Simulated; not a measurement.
input.yaml

```yaml
crystal:
  lattice:
    - [4.4585380171, -3.4101788958, 0.0]
    - [4.4585380171, 3.4101788958, 0.0]
    - [-3.7632967388, 0.0, 4.4606298157]
  atoms:
    - { symbol: Tl, position: [0.49999193, 0.83216884, 0.16643853] }
    - { symbol: Tl, position: [0.83216884, 0.49999193, 0.66643853] }
    - { symbol: Tl, position: [0.16783116, 0.50000807, 0.33356147] }
    - { symbol: Tl, position: [0.50000807, 0.16783116, 0.83356147] }
    - { symbol: Pd, position: [0.00080372, 0.99919628, 0.25] }
    - { symbol: Pd, position: [0.99919628, 0.00080372, 0.75] }
basis:
  ecutwfc: 500
kpoints:
  mp_grid: { grid: [8, 8, 8] }
hamiltonian:
  xc: r2scan
scf:
  occupations: { method: gaussian, width: 0.1 }
output:
  forces: true
  stress: true
  eigenvalues: true
  write_density: true
  write_potential: true
  elf: true
  volumetric_format: npy
relax:
  adjacent_minimum: "off"
  f_tol: 0.005
  max_steps: 80
  cell: { stress_tol: 0.05 }
```

Launched with
```bash
dft run input.yaml --threads 1 --pin off --max-ram 2560MiB --backend cpu --events-out ev --progress --plain --runs-dir out
```

Theory: DFT r2SCAN, scalar-relativistic, plane waves, PAW.

From the run's log, abridged (iterations and final results):

```
SCF iter   1: F=—  HF=-59806.888146 eV  |F-HF|=—  |Δ(HF+E_count)|=         —  Δρ=1.36e-2  dr2=2.78e-1  dr2_τ=5.37e-2  ethr=1.77e-3  ⟨swp⟩=6.5  Hψ=28853  notcnv=0  defer=82
SCF iter   2: F=—  HF=-59806.866215 eV  |F-HF|=—  |Δ(HF+E_count)|=   2.19e-2  Δρ=5.80e-3  dr2=2.56e-2  dr2_τ=5.57e-3  ethr=3.16e-4  ⟨swp⟩=2.0  Hψ=11725  notcnv=0  defer=422
SCF iter   3: F=—  HF=-59806.862753 eV  |F-HF|=—  |Δ(HF+E_count)|=   3.46e-3  Δρ=2.33e-3  dr2=1.00e-2  dr2_τ=5.64e-4  ethr=2.91e-5  ⟨swp⟩=3.0  Hψ=15350  notcnv=0  defer=422
SCF iter   4: F=—  HF=-59806.861266 eV  |F-HF|=—  |Δ(HF+E_count)|=   1.49e-3  Δρ=5.93e-4  dr2=8.33e-4  dr2_τ=2.30e-5  ethr=1.14e-5  ⟨swp⟩=2.7  Hψ=13204  notcnv=0  defer=422
SCF iter   5: F=—  HF=-59806.861509 eV  |F-HF|=—  |Δ(HF+E_count)|=   2.43e-4  Δρ=2.34e-4  dr2=1.11e-4  dr2_τ=1.38e-6  ethr=9.47e-7  ⟨swp⟩=2.0  Hψ=9903  notcnv=0  defer=422
SCF iter   6: F=—  HF=-59806.861534 eV  |F-HF|=—  |Δ(HF+E_count)|=   2.45e-5  Δρ=7.81e-5  dr2=1.19e-5  dr2_τ=4.34e-7  ethr=1.27e-7  ⟨swp⟩=3.0  Hψ=14642  notcnv=0  defer=422
SCF iter   7: F=—  HF=-59806.861637 eV  |F-HF|=—  |Δ(HF+E_count)|=   1.03e-4  Δρ=2.80e-5  dr2=1.33e-6  dr2_τ=4.69e-8  ethr=1.35e-8  ⟨swp⟩=2.0  Hψ=9890  notcnv=0  defer=422
SCF iter   8: F=-59806.861637 eV  HF=-59806.861637 eV  |F-HF|=2.14e-9  |Δ(HF+E_count)|=   1.78e-7  Δρ=4.72e-6  dr2=5.36e-8  dr2_τ=2.75e-9  ethr=1.14e-10  ⟨swp⟩=11.2  Hψ=57426  notcnv=0
SCF 1 converged in 8 iterations: F = -59806.861637 eV  dr2 = 5.36e-8
relax step   1: F+E_penalty+E_count = -59806.86163695 eV  Δ(F+E_penalty+E_count) = +0.000e0 eV  max|allowed force component| = 1.184e-2 eV/Å  Δτ_max = 0.0000 Å  P = -0.341 GPa  Ω = 135.643 Å³  (8 SCF iters, dr2 threshold 1.00e-7 eV, accepted)
Crystal: 6 atoms, lattice volume = 134.583 Å³
Basis set: ecut = 500 eV, 3435 PW (Γ), exchange–correlation on 180×180×180 points (64 copies of the dense FFT grid, shifted against one another)
Initial density: handed on by an earlier stage of this run
Initial wavefunctions: those handed on with the density
SCF iter   1: F=—  HF=-59806.848279 eV  |F-HF|=—  |Δ(HF+E_count)|=         —  Δρ=1.72e-3  dr2=6.59e-3  dr2_τ=9.00e-3  ethr=7.96e-6  ⟨swp⟩=2.0  Hψ=36867  notcnv=0
SCF iter   2: F=—  HF=-59806.863994 eV  |F-HF|=—  |Δ(HF+E_count)|=   1.57e-2  Δρ=9.05e-4  dr2=7.92e-4  dr2_τ=2.69e-4  ethr=7.49e-6  ⟨swp⟩=2.0  Hψ=14094  notcnv=0
SCF iter   3: F=—  HF=-59806.863940 eV  |F-HF|=—  |Δ(HF+E_count)|=   5.39e-5  Δρ=3.40e-4  dr2=1.30e-4  dr2_τ=7.58e-6  ethr=9.00e-7  ⟨swp⟩=2.0  Hψ=9486  notcnv=0
SCF iter   4: F=—  HF=-59806.864054 eV  |F-HF|=—  |Δ(HF+E_count)|=   1.15e-4  Δρ=1.47e-4  dr2=5.49e-5  dr2_τ=1.99e-6  ethr=1.48e-7  ⟨swp⟩=2.0  Hψ=14555  notcnv=0
SCF iter   5: F=—  HF=-59806.864048 eV  |F-HF|=—  |Δ(HF+E_count)|=   6.01e-6  Δρ=4.44e-5  dr2=4.34e-6  dr2_τ=1.27e-7  ethr=6.24e-8  ⟨swp⟩=2.0  Hψ=8708  notcnv=0
SCF iter   6: F=-59806.864048 eV  HF=-59806.864048 eV  |F-HF|=2.62e-8  |Δ(HF+E_count)|=   3.96e-8  Δρ=9.29e-6  dr2=1.77e-7  dr2_τ=4.97e-9  ethr=6.82e-10  ⟨swp⟩=7.2  Hψ=51151  notcnv=0
SCF 2 converged in 6 iterations: F = -59806.864048 eV  dr2 = 1.77e-7
relax step   2: F+E_penalty+E_count = -59806.86404830 eV  Δ(F+E_penalty+E_count) = -2.411e-3 eV  max|allowed force component| = 7.276e-3 eV/Å  Δτ_max = 0.0035 Å  P = +0.218 GPa  Ω = 134.583 Å³  energy of the carried Pulay correction = +4.742e-4 eV  (6 SCF iters, dr2 threshold 6.00e-7 eV, accepted)
Crystal: 6 atoms, lattice volume = 134.911 Å³
Basis set: ecut = 500 eV, 3443 PW (Γ), exchange–correlation on 180×180×180 points (64 copies of the dense FFT grid, shifted against one another)
SCF iter   1: F=—  HF=-59806.862616 eV  |F-HF|=—  |Δ(HF+E_count)|=         —  Δρ=5.50e-4  dr2=6.52e-4  dr2_τ=1.02e-3  ethr=6.57e-7  ⟨swp⟩=2.4  Hψ=32654  notcnv=0
SCF iter   2: F=—  HF=-59806.864299 eV  |F-HF|=—  |Δ(HF+E_count)|=   1.68e-3  Δρ=2.92e-4  dr2=8.35e-5  dr2_τ=2.65e-5  ethr=6.57e-7  ⟨swp⟩=2.0  Hψ=14260  notcnv=0
SCF iter   3: F=—  HF=-59806.864386 eV  |F-HF|=—  |Δ(HF+E_count)|=   8.70e-5  Δρ=1.16e-4  dr2=1.50e-5  dr2_τ=8.41e-7  ethr=9.49e-8  ⟨swp⟩=2.0  Hψ=9480  notcnv=0
SCF iter   4: F=—  HF=-59806.864388 eV  |F-HF|=—  |Δ(HF+E_count)|=   1.63e-6  Δρ=4.97e-5  dr2=5.64e-6  dr2_τ=2.45e-7  ethr=1.70e-8  ⟨swp⟩=2.0  Hψ=14556  notcnv=0
SCF iter   5: F=—  HF=-59806.864387 eV  |F-HF|=—  |Δ(HF+E_count)|=   6.39e-7  Δρ=1.67e-5  dr2=6.25e-7  dr2_τ=1.74e-8  ethr=6.41e-9  ⟨swp⟩=1.8  Hψ=8359  notcnv=0
SCF iter   6: F=-59806.864387 eV  HF=-59806.864387 eV  |F-HF|=3.06e-10  |Δ(HF+E_count)|=   1.82e-8  Δρ=3.85e-6  dr2=3.04e-8  dr2_τ=9.26e-10  ethr=3.47e-10  ⟨swp⟩=7.9  Hψ=46545  notcnv=0
SCF 3 converged in 6 iterations: F = -59806.864387 eV  dr2 = 3.04e-8
relax step   3: F+E_penalty+E_count = -59806.86438740 eV  Δ(F+E_penalty+E_count) = -3.391e-4 eV  max|allowed force component| = 5.702e-3 eV/Å  Δτ_max = 0.0010 Å  P = +0.045 GPa  Ω = 134.911 Å³  energy of the carried Pulay correction = +3.270e-4 eV  (6 SCF iters, dr2 threshold 3.05e-7 eV, accepted)
Crystal: 6 atoms, lattice volume = 134.986 Å³
SCF iter   1: F=—  HF=-59806.862217 eV  |F-HF|=—  |Δ(HF+E_count)|=         —  Δρ=3.63e-4  dr2=1.40e-4  dr2_τ=2.75e-3  ethr=1.63e-7  ⟨swp⟩=2.0  Hψ=32077  notcnv=0
SCF iter   2: F=—  HF=-59806.864340 eV  |F-HF|=—  |Δ(HF+E_count)|=   2.12e-3  Δρ=2.28e-4  dr2=7.12e-5  dr2_τ=3.15e-6  ethr=1.59e-7  ⟨swp⟩=2.0  Hψ=14598  notcnv=0
SCF iter   3: F=—  HF=-59806.864326 eV  |F-HF|=—  |Δ(HF+E_count)|=   1.40e-5  Δρ=1.25e-4  dr2=2.02e-5  dr2_τ=1.47e-6  ethr=8.09e-8  ⟨swp⟩=2.0  Hψ=9111  notcnv=0
SCF iter   4: F=—  HF=-59806.864426 eV  |F-HF|=—  |Δ(HF+E_count)|=   1.00e-4  Δρ=5.06e-5  dr2=3.66e-6  dr2_τ=5.61e-7  ethr=2.30e-8  ⟨swp⟩=2.0  Hψ=11780  notcnv=0
SCF iter   5: F=—  HF=-59806.864425 eV  |F-HF|=—  |Δ(HF+E_count)|=   3.46e-7  Δρ=1.52e-5  dr2=2.55e-7  dr2_τ=7.57e-9  ethr=4.16e-9  ⟨swp⟩=2.0  Hψ=9619  notcnv=0
SCF iter   6: F=—  HF=-59806.864426 eV  |F-HF|=—  |Δ(HF+E_count)|=   8.12e-8  Δρ=4.10e-6  dr2=3.09e-8  dr2_τ=8.02e-10  ethr=2.90e-10  ⟨swp⟩=2.0  Hψ=10435  notcnv=0
SCF iter   7: F=-59806.864426 eV  HF=-59806.864426 eV  |F-HF|=1.06e-9  |Δ(HF+E_count)|=   1.42e-8  Δρ=8.93e-7  dr2=8.69e-10  dr2_τ=8.60e-11  ethr=2.55e-11  ⟨swp⟩=7.0  Hψ=42764  notcnv=0
SCF 4 converged in 7 iterations: F = -59806.864426 eV  dr2 = 8.69e-10
relax step   4: F+E_penalty+E_count = -59806.86442557 eV  Δ(F+E_penalty+E_count) = -3.817e-5 eV  max|allowed force component| = 3.710e-4 eV/Å  Δτ_max = 0.0034 Å  P = +0.000 GPa  Ω = 134.986 Å³  energy of the carried Pulay correction = +2.932e-4 eV  (7 SCF iters, dr2 threshold 2.24e-8 eV, accepted)
Initial wavefunctions: pseudopotential atomic-orbital guess (no wavefunctions were taken with the density)
SCF iter   1: F=—  HF=-59806.864047 eV  |F-HF|=—  |Δ(HF+E_count)|=         —  Δρ=2.60e-5  dr2=1.08e-7  dr2_τ=8.40e-7  ethr=3.66e-8  ⟨swp⟩=3.0  Hψ=50702  notcnv=0
SCF iter   2: F=—  HF=-59806.864147 eV  |F-HF|=—  |Δ(HF+E_count)|=   1.00e-4  Δρ=1.31e-5  dr2=2.97e-8  dr2_τ=4.65e-8  ethr=1.23e-10  ⟨swp⟩=2.0  Hψ=14567  notcnv=0
SCF iter   3: F=—  HF=-59806.864147 eV  |F-HF|=—  |Δ(HF+E_count)|=   4.00e-7  Δρ=2.63e-6  dr2=7.23e-9  dr2_τ=1.84e-9  ethr=3.37e-11  ⟨swp⟩=2.0  Hψ=14566  notcnv=0
SCF iter   4: F=—  HF=-59806.864147 eV  |F-HF|=—  |Δ(HF+E_count)|=   3.98e-9  Δρ=8.41e-7  dr2=3.00e-10  dr2_τ=1.62e-10  ethr=8.21e-12  ⟨swp⟩=2.0  Hψ=9640  notcnv=0
SCF iter   5: F=-59806.864147 eV  HF=-59806.864147 eV  |F-HF|=3.64e-11  |Δ(HF+E_count)|=  9.39e-10  Δρ=1.54e-7  dr2=2.37e-11  dr2_τ=8.59e-12  ethr=1.00e-12  ⟨swp⟩=6.9  Hψ=38212  notcnv=0
SCF 5 converged in 5 iterations: F = -59806.864147 eV  dr2 = 2.37e-11
SCF converged after 5 iterations
Free energy (F): -59806.864147 eV
Harris-Foulkes:  -59806.864147 eV  (|F-HF|=3.64e-11)
Internal energy: -59806.855525 eV  (E = F + TS)
E sigma→0 (E₀):  -59806.859836 eV
Entropy (-TS):   -0.008622 eV (-1.437 meV/atom)
Fermi energy:    13.408220 eV
--- Per-component energies (eV) ---
  E_band       = -389.275263
  E_kinetic    = 2378.454967
  E_local      = -8428.334609  (includes V_loc(G=0)·N_el)
  E_nonlocal   = 1706.381291
  E_hartree    = 3395.399000
  E_xc         = -1193.186736
  E_vxc        = -1089.809473  (∫ρ·V_xc dr)
  E_paw        = -48321.087974  (= ΣΔE_a)
  E_vpaw       = -1828.975196  (= ΣTr[D̂ρ^β])
  E_aug_tail   = 0.000286  (compensation charges beyond the density's cutoff)
  E_vtau       = 82.209390  (kinetic-family band-sum trace: ∫τ·v_τ [+ j·A + Jᵃ·Aᵃ] dr)
  E_ewald      = -9347.736620
  E_core_change = 3.254871  (= ΣΔE_core)
  E_smearing   = -0.008622  (= −TS)
--- Forces (eV/Å), atoms counted from 1 ---
  atom   1  Tl    -0.00004717    -0.00005247     0.00001389
  atom   2  Tl    -0.00004717     0.00005247     0.00001389
  atom   3  Tl     0.00004717    -0.00005247    -0.00001389
  atom   4  Tl     0.00004717     0.00005247    -0.00001389
  atom   5  Pd     0.00000000     0.00038689     0.00000000
  atom   6  Pd     0.00000000    -0.00038689     0.00000000
--- Stress (GPa, compression-positive) ---
        0.005083       0.000000      -0.002051
        0.000000      -0.003182       0.000000
       -0.002051       0.000000      -0.004679
  P = ⅓ Tr σ = -0.0009 GPa (-0.009 kbar)
--- Band table (eV; the first three rows and the last of 150) ---
  k-point 0: bands = ["-73.2764", "-73.2676", "-38.2489", "-38.2193", "-38.2193", "-38.2078", "-38.2078", "-38.1259", "0.9278", "1.0247", "1.0563", "1.0564", "1.0901", "1.1011", "1.1420", "1.2241", "1.2241", "1.2427", "1.2884", "1.3880", "1.3880", "1.3904", "1.4088", "1.4089", "1.5466", "1.5746", "1.5746", "1.5773", "2.9086", "7.2444", "7.9902", "7.9905", "9.4905", "10.1914", "10.3577", "10.8902", "11.0487", "11.0491", "11.2127", "11.4156", "11.4156", "11.6784", "13.0620", "13.2098", "13.2108", "13.6133", "14.0215", "14.0217", "14.1247", "15.8080", "17.6603", "20.1881", "20.2621"]
  k-point 1: bands = ["-73.2761", "-73.2679", "-38.2442", "-38.2189", "-38.2188", "-38.2082", "-38.2082", "-38.1307", "0.9542", "0.9809", "1.0232", "1.0442", "1.0801", "1.1196", "1.1468", "1.2256", "1.2292", "1.2513", "1.3209", "1.3565", "1.3662", "1.4026", "1.4251", "1.4489", "1.5315", "1.5641", "1.5850", "1.5862", "3.0498", "7.2347", "7.8593", "7.9294", "9.5429", "10.1418", "10.1821", "10.8010", "10.8027", "10.8444", "11.2813", "11.5046", "11.5414", "11.5526", "12.3176", "12.6766", "13.2104", "13.9997", "14.1080", "14.8572", "14.9794", "16.4438", "18.2541", "18.8882", "20.3517"]
  k-point 2: bands = ["-73.2751", "-73.2689", "-38.2310", "-38.2176", "-38.2176", "-38.2095", "-38.2095", "-38.1441", "0.9422", "0.9498", "0.9982", "1.0456", "1.0930", "1.1210", "1.1541", "1.1903", "1.2055", "1.2384", "1.3409", "1.3595", "1.3945", "1.4083", "1.4661", "1.4950", "1.4969", "1.5575", "1.5925", "1.6075", "3.4772", "7.0659", "7.4788", "7.7764", "9.6665", "9.9740", "10.0347", "10.4569", "10.5947", "10.6843", "10.7714", "11.2911", "11.5028", "11.5692", "12.1087", "12.2217", "13.5862", "14.3777", "15.0891", "15.8013", "16.0001", "17.8203", "18.0964", "19.7759", "19.8357"]
  k-point 149: bands = ["-73.2720", "-73.2720", "-38.2136", "-38.2136", "-38.2136", "-38.2136", "-38.1877", "-38.1877", "0.9437", "0.9437", "0.9643", "0.9643", "1.1335", "1.1335", "1.1616", "1.1616", "1.2240", "1.2240", "1.3441", "1.3441", "1.3904", "1.3904", "1.4732", "1.4732", "1.5688", "1.5688", "1.6330", "1.6330", "5.1305", "5.1305", "7.4656", "7.4656", "9.7788", "9.7788", "10.2206", "10.2206", "10.3934", "10.3934", "10.4832", "10.4832", "11.5251", "11.5251", "12.0567", "12.0567", "14.8339", "14.8339", "16.2622", "16.2622", "18.3226", "18.3226", "19.0235", "19.0235", "19.9968"]
--- Relaxed structure (4 steps of the walk, 4 accepted, 1 SCFs on fresh bases) ---
  F+E_penalty+E_count = -59806.86414693 eV   max|allowed force component| = 3.869e-4 eV/Å   (the final SCF, on the basis selected at the relaxed cell)
  cell:  # Å, volume = 134.9865 Å³
    - [4.48029659, -3.40134498, -0.00822883]
    - [4.48029659, 3.40134498, -0.00822883]
    - [-3.78989509, 0.0, 4.43593140]
  atoms:
    - { symbol: Tl, position: [0.49999012, 0.83258756, 0.16628609] }
    - { symbol: Tl, position: [0.83258756, 0.49999012, 0.66628609] }
    - { symbol: Tl, position: [0.16741243, 0.50000987, 0.33371390] }
    - { symbol: Tl, position: [0.50000987, 0.16741243, 0.83371390] }
    - { symbol: Pd, position: [3.40071423e-5, 0.99996599, 0.24999999] }
    - { symbol: Pd, position: [0.99996599, 3.40071423e-5, 0.75] }
```

The relaxation met its thresholds.

Spin–orbit coupling is left out, which can shift energies with elements as heavy as these.

Timing: the r2SCAN cell relaxation behind this (6 atoms in its input) took 19 min of wall time on one thread (processor not recorded). The program was a development build.
